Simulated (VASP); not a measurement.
Runs of VASP 6.6.1 on ScF3. Symmetry: Pm-3m, No. 221, cubic system. Conventional cell: a = 4.012 Å, b = 4.012 Å, c = 4.012 Å, α = 90.00°, β = 90.00°, γ = 90.00°. Around Sc (site symmetry m-3m) lie 6 F at 2.01 Å. F (site symmetry 4/mmm) has 2 Sc at 2.01 Å as nearest neighbours. 

```csv
task,level,cell,cutoff (eV),gap on the mesh (eV),pressure (GPa),relaxed volume (Å³/atom)
relaxation of cell and atoms,PBEsol+D3(BJ),relaxed,600,6.26,0.0,16.18
single point,PBEsol+D3(BJ),"Pm-3m, 16.11 Å³/atom",520,6.28,0.4,-
single point,r2SCAN+D4,"Pm-3m, 16.3 Å³/atom",520,(c),(a),-
relaxation of cell and atoms,r2SCAN+D4,relaxed,600,(b),0.0,16.43
```

Alike in all rows: potentials or basis VASP PAW PBE potentials, release 64 (Sc_sv, F); no spin polarisation; k mesh 4 × 4 × 4; smearing gaussian 0.01 eV.

Estimate the missing entries.

(a) 0.8; (b) 7.00; (c) 7.04.

Caveats: the PAW data sets were made with another functional, which shifts forces and pressure a little.

A k mesh can miss the band edges.

Run times: 4 timed runs behind this (inputs of 4 atoms) needed 20 s to 2.1 min of wall time each, on one MPI rank of Intel Xeon Platinum 8175M (Skylake/Cascade Lake). The hosts were shared with other jobs, which can slow a run.
